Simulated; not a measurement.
Relaxation of CaCd

Method: DFT r2SCAN, scalar-relativistic, plane waves, PAW. Run with 500 eV cutoff, 12×12×12 k-mesh, Gaussian smearing of 0.10 eV, no spin polarisation.

What was changed: uniaxial strain along c, with a, b and atoms relaxed: +2.0 %.

Input:

```yaml
crystal:
  lattice:
    - [3.7972753877, 0.0, 0.0]
    - [0.0, 3.7972753877, 0.0]
    - [0.0, 0.0, 3.892684317]
  atoms:
    - { symbol: Ca, position: [0.0, 0.0, 0.0] }
    - { symbol: Cd, position: [0.5, 0.5, 0.5] }
basis:
  ecutwfc: 500
kpoints:
  mp_grid: { grid: [12, 12, 12] }
hamiltonian:
  xc: r2scan
scf:
  occupations: { method: gaussian, width: 0.1 }
output:
  forces: true
  stress: true
  eigenvalues: true
relax:
  adjacent_minimum: "off"
  f_tol: 0.008
  max_steps: 40
  cell: { stress_tol: 0.05, fix: [c, angles] }
```

F is the free energy. Steps run on the plane waves of an earlier cell, but the last one, and at times one on the way, on a freshly chosen basis, so a repeated geometry can differ a little in energy. The held parts of the cell keep their stress, so P needn't end at zero.

Steps:

```csv
step,F − F(1) (eV),largest force component (eV/Å),V (Å³/atom),P (GPa)
1,0.0000,0.000,28.065,-0.29
2,-0.0002,0.000,27.985,-0.19
3,-0.0002,0.000,27.944,-0.14
4,-0.0001,0.000,27.944,-0.14
```

Relaxed structure:

```xyz
2
Lattice="3.7891 0.0000 0.0000 0.0000 3.7891 0.0000 0.0000 0.0000 3.8927" Properties=species:S:1:pos:R:3 pbc="T T T"
Ca    0.0000    0.0000    0.0000
Cd    1.8946    1.8946    1.9463
```

The structure is tetragonal, space group P4/mmm (No. 123). The conventional cell has a = 3.789 Å, b = 3.789 Å, c = 3.893 Å, α = 90.00°, β = 90.00°, γ = 90.00°. Ca (site symmetry 4/mmm) has 8 Cd at 3.31 Å and 6 Ca at 3.79 to 3.89 Å as nearest neighbours. Cd (site symmetry 4/mmm) is surrounded by 8 Ca at 3.31 Å and 6 Cd at 3.79 to 3.89 Å.

The run converged. The run took about 110 core-seconds.